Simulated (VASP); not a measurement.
Set up this calculation in VASP 6.6.1, as the native input.

* Task: single point
* Functional: PBE
* Potentials or basis: VASP PAW PBE potentials, release 54 (Pd, Li_sv)
* Cutoff: 520 eV
* k mesh: 11 × 11 × 7
* Occupations: gaussian, width 0.02 eV
* Spin: no spin polarisation
* Further INCAR settings: ALGO = Normal; EDIFF = 1e-06

The structure of LiPd lies in POSCAR:

```
LiPd
1.0
    2.7673000000      0.0000000000      0.0000000000
   -1.3836500000      2.3965520999      0.0000000000
    0.0000000000      0.0000000000      4.1306000000
Pd Li
1 1
Direct
    0.3333333333      0.6666666667      0.5000000000
    0.0000000000      0.0000000000      0.0000000000
```

These files were run (other wordings do the same):

INCAR

```
PREC = Accurate ; ENCUT = 520
EDIFF = 1E-6 ; ISMEAR = 0
SIGMA = 0.02 ; LREAL = F
LASPH = T ; NELM = 80
ALGO = Normal ; ISIF = 2
LWAVE = F ; LCHARG = F
GGA = PE
```

KPOINTS

```
Automatic mesh
0
Gamma
  11 11 7
```

Potentials or basis: VASP PAW PBE potentials, release 54 (Pd, Li_sv).

Run with:

```sh
$ cat potpaw_PBE.54/Pd/POTCAR potpaw_PBE.54/Li_sv/POTCAR > POTCAR
$ mpirun -np 1 vasp_std > vasp.out
```

Results of the run:

The band gap on the k mesh is none (metal or under the smearing width).

Wall time 12 s on 1 thread of AMD EPYC 9R14 (Zen 4), with other jobs on the host, peak memory 0.12 GiB.
